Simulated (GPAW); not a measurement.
# CdS (Greenockite) (P6_3mc) in GPAW: notebook

The runs below take CdS (Greenockite) through relaxation of cell and atoms, single point, with PBEsol, PBE.

All numbers are computed with GPAW 26.7.0; they aren't measurements. Logs are shortened: lines on timing, memory, paths and dates and some standing lists are left out, and cuts for length are marked. The log counts tension as positive stress, the text compression.

**Measured values to compare with.**

“Isotope dependence of band-gap energy”, 2008, arxiv:0807.2152 quotes, for a bulk crystal of CdS: band gap 2.5809 ± 0.0002 eV.

The runs below are set against these values where they give the same quantity.

## 1. The crystal as given

The structure is hexagonal, space group P6_3mc (No. 186). The conventional cell has a = 4.150 Å, b = 4.150 Å, c = 6.737 Å, α = 90.00°, β = 90.00°, γ = 120.00°. Cd (site symmetry 3m) is surrounded by 4 S at 2.53 to 2.54 Å. S (site symmetry 3m) is surrounded by 4 Cd at 2.53 to 2.54 Å.

## 2. Relaxation of cell and atoms, PBEsol, target pressure 20 GPa, at which the enthalpy is minimised

File run.py:

```python
from ase import Atoms
from ase.filters import FrechetCellFilter
from ase.io import write
from ase.optimize import BFGS
from ase.units import GPa
from gpaw import GPAW, PW, setup_paths

setup_paths.insert(0, '.')

atoms = Atoms(['Cd', 'Cd', 'S', 'S'],
              cell=[[4.15, 0.0, 0.0],
                    [-2.075, 3.5940054257, 0.0],
                    [0.0, 0.0, 6.737]],
              scaled_positions=[[0.6666666667, 0.3333333333, 0.5],
                                [0.3333333333, 0.6666666667, 0.0],
                                [0.6666666667, 0.3333333333, 0.875],
                                [0.3333333333, 0.6666666667, 0.375]],
              pbc=True)

calc = GPAW(mode=PW(600),
            xc='PBEsol',
            kpts={'size': (6, 6, 3), 'gamma': True},
            occupations={'name': 'fermi-dirac', 'width': 0.05},
            nbands=31,
            convergence={'density': 1e-05, 'forces': 0.0001},
            maxiter=150,
            txt='gpaw.txt')
atoms.calc = calc
opt = BFGS(FrechetCellFilter(atoms, scalar_pressure=20 * GPa), trajectory='relax.traj', logfile='-')
done = opt.run(fmax=0.02, steps=60)
calc.write('gs.gpw')
write('result.traj', atoms)
print('Converged:', done)
print('Cell:', atoms.cell.cellpar().round(4))
print('Volume:', round(atoms.get_volume(), 4))
print(atoms.get_scaled_positions().round(5))
```

Potentials or basis: PAW data sets generated in the run's folder for this functional, pw.

Launch:

```bash
gpaw-setup -f PBEsol Cd S
OMP_NUM_THREADS=1 python run.py
```

gpaw.txt:

```text
__  _  _
 | _ |_)|_||  |
 |__||  | ||/\| - 26.7.0

Input parameters:
  mode=PW(ecut=600.0),
  convergence={'density': 1e-05, 'forces': 0.0001},
  kpts=MonkhorstPack(size=(6, 6, 3), gamma=True),
  maxiter=150,
  nbands=31,
  occupations=Occupations(name='fermi-dirac', width=0.05),
  xc=XC(name='PBEsol')

Diagonalizing LCAO Hamiltonian
Converting LCAO to pw mode

            S

            Cd
        S

        Cd

Atoms  # Å, Bohr magnetons
|   | symbol |         x |        y |        z |    initial magnetic moments |
|---|--------|-----------|----------|----------|-----------------------------|
| 0 |     Cd |  2.075000 | 1.198002 | 3.368500 | ( 0.0000,  0.0000,  0.0000) |
| 1 |     Cd | -0.000000 | 2.396004 | 0.000000 | ( 0.0000,  0.0000,  0.0000) |
| 2 |      S |  2.075000 | 1.198002 | 5.894875 | ( 0.0000,  0.0000,  0.0000) |
| 3 |      S | -0.000000 | 2.396004 | 2.526375 | ( 0.0000,  0.0000,  0.0000) |

Unit cell  # Å
| periodic |         x |        y |        z |  lengths |     angles |
|----------|-----------|----------|----------|----------|------------|
|      yes |  4.150000 | 0.000000 | 0.000000 | 4.150000 |  90.000000 |
|      yes | -2.075000 | 3.594005 | 0.000000 | 4.150000 |  90.000000 |
|      yes |  0.000000 | 0.000000 | 6.737000 | 6.737000 | 120.000000 |

Number of symmetries: 6
Symmetry operations  # r_c * U_cc + t_c -> r_c
|   | kind |            matrix            |
|---|------|------------------------------|
| 0 |  σ   |  1, 1, 0,  0,-1, 0,  0, 0, 1 |
| 1 |  E   |  1, 0, 0,  0, 1, 0,  0, 0, 1 |
| 2 |  C3  |  0, 1, 0, -1,-1, 0,  0, 0, 1 |
| 3 |  σ   |  0,-1, 0, -1, 0, 0,  0, 0, 1 |
| 4 |  σ   | -1, 0, 0,  1, 1, 0,  0, 0, 1 |
| 5 |  C3  | -1,-1, 0,  1, 0, 0,  0, 0, 1 |

BZ-sampling:
  Number of BZ points: 108
  Number of IBZ points: 17

  Monkhorst-Pack size: [6, 6, 3]
  Monkhorst-Pack shift: [0.08333333333333333, 0.08333333333333333, 0.0]

K-points  # in reciprocal-cell coordinates
|     |                                coordinates |     weight |
|-----|--------------------------------------------|------------|
|   0 | (  0.00000000,   0.00000000,   0.00000000) | 0.00925926 |
|   1 | (  0.00000000,   0.00000000,   0.33333333) | 0.01851852 |
|   2 | (  0.16666667,   0.00000000,  -0.33333333) | 0.05555556 |
|   3 | (  0.16666667,   0.00000000,   0.00000000) | 0.05555556 |
|   4 | (  0.16666667,   0.00000000,   0.33333333) | 0.05555556 |
|   5 | (  0.33333333,  -0.16666667,   0.00000000) | 0.05555556 |
|   6 | (  0.33333333,  -0.16666667,   0.33333333) | 0.11111111 |
|   7 | (  0.33333333,   0.00000000,  -0.33333333) | 0.05555556 |
|   8 | (  0.33333333,   0.00000000,   0.00000000) | 0.05555556 |
|   9 | (  0.33333333,   0.00000000,   0.33333333) | 0.05555556 |
| ... |                                            |            |
|  16 | (  0.50000000,   0.50000000,   0.33333333) | 0.05555556 |
[... 151 lines left out ...]
|         11 |        -3.421 |     2.000 |
|         12 |        -1.060 |     2.000 |
|         13 |         2.583 |     2.000 |
|         14 |         2.583 |     2.000 |
|         15 |         3.315 |     2.000 |
[... 8 lines left out ...]
|         24 |        10.792 |     0.000 |
|         25 |        10.880 |     0.000 |
|        ... |               |           |
|         30 |        14.770 |     0.000 |

Gap: 1.037 eV
Transition (v -> c):
  (s=0, k=0, n=17, [0.00, 0.00, 0.00]) -> (s=0, k=0, n=18, [0.00, 0.00, 0.00])
No difference between direct/indirect transitions

Stress tensor  # eV/Ang^3
|        x |        y |        z |
|----------|----------|----------|
| 0.008555 | 0.000000 | 0.000000 |
| 0.000000 | 0.008555 | 0.000000 |
| 0.000000 | 0.000000 | 0.004992 |

Forces  # eV/Ang
|        x |       y |        z |
|----------|---------|----------|
| -0.00000 | 0.00000 | -0.06430 |  # Cd   0
|  0.00000 | 0.00000 | -0.06446 |  # Cd   1
|  0.00000 | 0.00000 |  0.06439 |  # S    2
|  0.00000 | 0.00000 |  0.06435 |  # S    3

Interpolating wave functions to new cell

            S

            Cd
        S

        Cd

Atoms  # Å, Bohr magnetons
|   | symbol |         x |        y |         z |    initial magnetic moments |
|---|--------|-----------|----------|-----------|-----------------------------|
| 0 |     Cd |  2.050317 | 1.183751 |  3.328586 | ( 0.0000,  0.0000,  0.0000) |
| 1 |     Cd | -0.000000 | 2.367502 | -0.000910 | ( 0.0000,  0.0000,  0.0000) |
| 2 |      S |  2.050317 | 1.183751 |  5.827523 | ( 0.0000,  0.0000,  0.0000) |
| 3 |      S | -0.000000 | 2.367502 |  2.498029 | ( 0.0000,  0.0000,  0.0000) |

Unit cell  # Å
| periodic |         x |        y |         z |  lengths |     angles |
|----------|-----------|----------|-----------|----------|------------|
|      yes |  4.100633 | 0.000000 | -0.000000 | 4.100633 |  90.000000 |
|      yes | -2.050317 | 3.551252 |  0.000000 | 4.100633 |  90.000000 |
|      yes | -0.000000 | 0.000000 |  6.658988 | 6.658988 | 120.000000 |

Number of symmetries: 6
Symmetry operations  # r_c * U_cc + t_c -> r_c
|   | kind |            matrix            |
|---|------|------------------------------|
| 0 |  σ   |  1, 1, 0,  0,-1, 0,  0, 0, 1 |
| 1 |  E   |  1, 0, 0,  0, 1, 0,  0, 0, 1 |
| 2 |  C3  |  0, 1, 0, -1,-1, 0,  0, 0, 1 |
| 3 |  σ   |  0,-1, 0, -1, 0, 0,  0, 0, 1 |
| 4 |  σ   | -1, 0, 0,  1, 1, 0,  0, 0, 1 |
| 5 |  C3  | -1,-1, 0,  1, 0, 0,  0, 0, 1 |

BZ-sampling:
  Number of BZ points: 108
  Number of IBZ points: 17

  Monkhorst-Pack size: [6, 6, 3]
  Monkhorst-Pack shift: [0.08333333333333333, 0.08333333333333333, 0.0]

K-points  # in reciprocal-cell coordinates
|     |                                coordinates |     weight |
|-----|--------------------------------------------|------------|
|   0 | (  0.00000000,   0.00000000,   0.00000000) | 0.00925926 |
|   1 | (  0.00000000,   0.00000000,   0.33333333) | 0.01851852 |
|   2 | (  0.16666667,   0.00000000,  -0.33333333) | 0.05555556 |
|   3 | (  0.16666667,   0.00000000,   0.00000000) | 0.05555556 |
|   4 | (  0.16666667,   0.00000000,   0.33333333) | 0.05555556 |
|   5 | (  0.33333333,  -0.16666667,   0.00000000) | 0.05555556 |
|   6 | (  0.33333333,  -0.16666667,   0.33333333) | 0.11111111 |
|   7 | (  0.33333333,   0.00000000,  -0.33333333) | 0.05555556 |
|   8 | (  0.33333333,   0.00000000,   0.00000000) | 0.05555556 |
|   9 | (  0.33333333,   0.00000000,   0.33333333) | 0.05555556 |
| ... |                                            |            |
|  16 | (  0.50000000,   0.50000000,   0.33333333) | 0.05555556 |
[... 150 lines left out ...]
|         11 |        -3.084 |     2.000 |
|         12 |        -0.888 |     2.000 |
|         13 |         2.922 |     2.000 |
|         14 |         2.922 |     2.000 |
|         15 |         3.699 |     2.000 |
[... 8 lines left out ...]
|         24 |        11.202 |     0.000 |
|         25 |        11.385 |     0.000 |
|        ... |               |           |
|         30 |        15.192 |     0.000 |

Gap: 1.114 eV
Transition (v -> c):
  (s=0, k=0, n=17, [0.00, 0.00, 0.00]) -> (s=0, k=0, n=18, [0.00, 0.00, 0.00])
No difference between direct/indirect transitions

Stress tensor  # eV/Ang^3
|         x |         y |         z |
|-----------|-----------|-----------|
| -0.005075 |  0.000000 |  0.000000 |
|  0.000000 | -0.005075 |  0.000000 |
|  0.000000 |  0.000000 | -0.008678 |

Forces  # eV/Ang
|       x |        y |        z |
|---------|----------|----------|
| 0.00000 |  0.00000 | -0.05878 |  # Cd   0
| 0.00000 | -0.00000 | -0.05870 |  # Cd   1
| 0.00000 |  0.00000 |  0.05871 |  # S    2
| 0.00000 |  0.00000 |  0.05871 |  # S    3

Interpolating wave functions to new cell

            S

            Cd
        S

        Cd

Atoms  # Å, Bohr magnetons
|   | symbol |         x |        y |         z |    initial magnetic moments |
|---|--------|-----------|----------|-----------|-----------------------------|
| 0 |     Cd |  1.950321 | 1.126019 |  3.167247 | ( 0.0000,  0.0000,  0.0000) |
| 1 |     Cd | -0.000000 | 2.252037 | -0.004631 | ( 0.0000,  0.0000,  0.0000) |
| 2 |      S |  1.950321 | 1.126019 |  5.555421 | ( 0.0000,  0.0000,  0.0000) |
| 3 |      S | -0.000000 | 2.252037 |  2.383540 | ( 0.0000,  0.0000,  0.0000) |

Unit cell  # Å
| periodic |         x |         y |         z |  lengths |     angles |
|----------|-----------|-----------|-----------|----------|------------|
|      yes |  3.900643 | -0.000000 |  0.000000 | 3.900643 |  90.000000 |
|      yes | -1.950321 |  3.378056 | -0.000000 | 3.900643 |  90.000000 |
|      yes |  0.000000 | -0.000000 |  6.343761 | 6.343761 | 120.000000 |

Number of symmetries: 6
Symmetry operations  # r_c * U_cc + t_c -> r_c
|   | kind |            matrix            |
|---|------|------------------------------|
| 0 |  σ   |  1, 1, 0,  0,-1, 0,  0, 0, 1 |
| 1 |  E   |  1, 0, 0,  0, 1, 0,  0, 0, 1 |
| 2 |  C3  |  0, 1, 0, -1,-1, 0,  0, 0, 1 |
| 3 |  σ   |  0,-1, 0, -1, 0, 0,  0, 0, 1 |
| 4 |  σ   | -1, 0, 0,  1, 1, 0,  0, 0, 1 |
| 5 |  C3  | -1,-1, 0,  1, 0, 0,  0, 0, 1 |
[... 174 lines left out ...]
|         11 |        -1.605 |     2.000 |
|         12 |        -0.084 |     2.000 |
|         13 |         4.520 |     2.000 |
|         14 |         4.520 |     2.000 |
|         15 |         5.498 |     2.000 |
[... 8 lines left out ...]
|         24 |        13.046 |     0.000 |
|         25 |        13.651 |     0.000 |
|        ... |               |           |
|         30 |        17.116 |     0.000 |

Gap: 1.404 eV
Transition (v -> c):
  (s=0, k=0, n=17, [0.00, 0.00, 0.00]) -> (s=0, k=0, n=18, [0.00, 0.00, 0.00])
No difference between direct/indirect transitions

Stress tensor  # eV/Ang^3
|         x |         y |         z |
|-----------|-----------|-----------|
| -0.092325 | -0.000000 |  0.000000 |
| -0.000000 | -0.092325 | -0.000000 |
|  0.000000 | -0.000000 | -0.093227 |

Forces  # eV/Ang
|        x |       y |        z |
|----------|---------|----------|
| -0.00000 | 0.00000 |  0.01001 |  # Cd   0
|  0.00000 | 0.00000 |  0.01002 |  # Cd   1
| -0.00000 | 0.00000 | -0.01002 |  # S    2
|  0.00000 | 0.00000 | -0.00998 |  # S    3

Interpolating wave functions to new cell

            S

            Cd
        S

        Cd

Atoms  # Å, Bohr magnetons
|   | symbol |         x |        y |         z |    initial magnetic moments |
|---|--------|-----------|----------|-----------|-----------------------------|
| 0 |     Cd |  1.920764 | 1.108954 |  3.119922 | ( 0.0000,  0.0000,  0.0000) |
| 1 |     Cd | -0.000000 | 2.217907 | -0.005297 | ( 0.0000,  0.0000,  0.0000) |
| 2 |      S |  1.920764 | 1.108954 |  5.474437 | ( 0.0000,  0.0000,  0.0000) |
| 3 |      S | -0.000000 | 2.217907 |  2.349214 | ( 0.0000,  0.0000,  0.0000) |

Unit cell  # Å
| periodic |         x |         y |         z |  lengths |     angles |
|----------|-----------|-----------|-----------|----------|------------|
|      yes |  3.841528 |  0.000000 |  0.000000 | 3.841528 |  90.000000 |
|      yes | -1.920764 |  3.326861 | -0.000000 | 3.841528 |  90.000000 |
|      yes |  0.000000 | -0.000000 |  6.250446 | 6.250446 | 120.000000 |

Number of symmetries: 6
Symmetry operations  # r_c * U_cc + t_c -> r_c
|   | kind |            matrix            |
|---|------|------------------------------|
| 0 |  σ   |  1, 1, 0,  0,-1, 0,  0, 0, 1 |
| 1 |  E   |  1, 0, 0,  0, 1, 0,  0, 0, 1 |
| 2 |  C3  |  0, 1, 0, -1,-1, 0,  0, 0, 1 |
| 3 |  σ   |  0,-1, 0, -1, 0, 0,  0, 0, 1 |
| 4 |  σ   | -1, 0, 0,  1, 1, 0,  0, 0, 1 |
| 5 |  C3  | -1,-1, 0,  1, 0, 0,  0, 0, 1 |
[... 678 lines left out ...]
Gap: 1.468 eV
Transition (v -> c):
  (s=0, k=0, n=17, [0.00, 0.00, 0.00]) -> (s=0, k=0, n=18, [0.00, 0.00, 0.00])
No difference between direct/indirect transitions

Stress tensor  # eV/Ang^3
|         x |         y |         z |
|-----------|-----------|-----------|
| -0.124503 |  0.000000 |  0.000000 |
|  0.000000 | -0.124503 | -0.000000 |
|  0.000000 | -0.000000 | -0.125266 |

Forces  # eV/Ang
|        x |        y |        z |
|----------|----------|----------|
|  0.00000 |  0.00000 |  0.02013 |  # Cd   0
| -0.00000 | -0.00000 |  0.02013 |  # Cd   1
|  0.00000 |  0.00000 | -0.02031 |  # S    2
| -0.00000 |  0.00000 | -0.02032 |  # S    3

# Writing to gs.gpw (mode='')
```

Run time: 5 min. Hardware: 1 thread of Intel Xeon at 2.50GHz (Skylake/Cascade Lake), shared host; peak memory 0.24 GiB.

Results:

```yaml
Free_energy: -13.1048 eV
Relaxed_volume: 20.11 Å³/atom
Relaxed_cell: a = 3.851 Å, b = 3.851 Å, c = 6.265 Å, α = 90.00°, β = 90.00°, γ = 120.00°
Space_group_after_relaxing_to_0.05_Å: P6_3mc (No. 186)
Energy_change_on_relaxing_the_enthalpy_is_what_falls: +232.7 meV/atom
Ionic_steps: 6
Pressure_after_relaxing: 20.0 GPa
Largest_force_after_relaxing: 0.020 eV/Å
Band_gap_on_the_k_mesh: 1.47 eV, direct
```

Forces on the atoms (eV/Å):
```
Cd   0.000  0.000  0.020
Cd   0.000  0.000  0.020
S    0.000  0.000 -0.020
S    0.000  0.000 -0.020
```

Step by step:
| step | energy change (eV) | largest force (eV/Å) | pressure (GPa) | volume (Å³) |
| --- | --- | --- | --- | --- |
| 1 | 0.0000 | 0.0645 | -1.18 | 100.48 |
| 2 | -0.0020 | 0.0588 | 1.01 | 96.97 |
| 3 | 0.5895 | 0.0100 | 14.84 | 83.59 |
| 4 | 1.0031 | 0.0406 | 21.02 | 79.88 |
| 5 | 0.9290 | 0.0261 | 19.96 | 80.46 |
| 6 | 0.9309 | 0.0203 | 19.99 | 80.44 |

Final structure:
```xyz
4
Lattice="3.8506 0.0000 0.0000 -1.9253 3.3347 0.0000 0.0000 0.0000 6.2648" Properties=species:S:1:pos:R:3 pbc="T T T"
Cd    1.9253    1.1116    3.1279
Cd    0.0000    2.2232   -0.0044
S     1.9253    1.1116    5.4861
S     0.0000    2.2232    2.3537
```

Caveat: the real-space grid changes only in steps as the cell moves; the volume moved by over 15 % at a fixed basis, so the end points are rough. A hybrid or GW would open this gap; PBEsol tends to underestimate it.

## 3. Relaxation of cell and atoms, PBEsol, target pressure 30 GPa, at which the enthalpy is minimised

run.py, as its differences from that of step 2:

```diff
@@ -28,3 +28,3 @@
 atoms.calc = calc
-opt = BFGS(FrechetCellFilter(atoms, scalar_pressure=20 * GPa), trajectory='relax.traj', logfile='-')
+opt = BFGS(FrechetCellFilter(atoms, scalar_pressure=30 * GPa), trajectory='relax.traj', logfile='-')
 done = opt.run(fmax=0.02, steps=60)
```

Potentials or basis: PAW data sets generated in the run's folder for this functional, pw.

Launch:

```bash
gpaw-setup -f PBEsol Cd S
OMP_NUM_THREADS=1 python run.py
```

Wall time 15 min (1 thread of Intel Xeon at 2.50GHz (Skylake/Cascade Lake), shared host); peak memory 0.33 GiB.

The run converged. Its results:

```
Free energy                                            : -12.1052 eV
Relaxed volume                                         : 18.50 Å³/atom
Relaxed cell                                           : a = 3.555 Å, b = 3.555 Å, c = 6.760 Å, α = 90.00°, β = 90.00°, γ = 120.00°
Space group after relaxing (to 0.05 Å)                 : P6_3mc (No. 186)
Energy change on relaxing (the enthalpy is what falls) : +482.6 meV/atom
Ionic steps                                            : 19
Pressure after relaxing                                : 29.9 GPa
Band gap on the k mesh                                 : 0.90 eV, direct
```

Forces on the atoms (eV/Å):
```
Cd   0.000  0.000 -0.002
Cd   0.000  0.000 -0.002
S    0.000  0.000  0.002
S    0.000  0.000  0.002
```

The path:
```csv
step,energy change (eV),largest force (eV/Å),pressure (GPa),volume (Å³)
1,0.0000,0.0645,-1.18,100.48
2,0.0144,0.0614,2.17,95.36
3,0.7316,0.0135,17.05,82.17
4,1.9249,0.0564,33.18,74.38
5,1.6568,0.0291,29.78,75.74
6,1.6733,0.0241,29.99,75.65
7,1.6789,0.0173,30.06,75.62
8,1.6889,0.0050,30.19,75.56
9,1.6968,0.0347,30.28,75.52
10,1.7106,0.1055,30.43,75.44
11,1.7367,0.2751,30.57,75.29
12,1.7471,0.3464,30.50,75.22
13,1.8179,0.9057,28.96,74.87
14,1.7349,0.2698,29.76,75.18
15,1.7486,0.1689,29.48,75.05
16,1.9011,0.1667,28.44,74.20
17,1.8725,0.0392,29.77,74.32
18,1.9042,0.0157,29.81,74.15
19,1.9305,0.0024,29.93,74.01
```

Final structure:
```yaml
crystal:
  lattice:
    - [3.55532, 0.00000, 0.00000]
    - [-1.77766, 3.07900, 0.00000]
    - [0.00000, 0.00000, 6.76047]
  atoms:
    - { symbol: Cd, position: [0.66667, 0.33333, 0.52006] }
    - { symbol: Cd, position: [0.33333, 0.66667, 0.02006] }
    - { symbol: S, position: [0.66667, 0.33333, 0.85493] }
    - { symbol: S, position: [0.33333, 0.66667, 0.35493] }
```

Levels at points of the mesh, in eV from the valence-band top:
```csv
k point,band 16,band 17,band 18,band 19,band 20,band 21
"(0.00, 0.00, 0.00)",-1.13,0.00,0.00,0.90,4.05,5.21
"(0.50, 0.50, 0.00)",-3.08,-2.74,-0.94,3.39,3.66,4.00
```

Caveat: the real-space grid changes only in steps as the cell moves; the volume moved by over 15 % at a fixed basis, so the end points are rough. As with any semilocal functional, this PBEsol gap is likely too small.

(Part 1 of 2 ends here.)
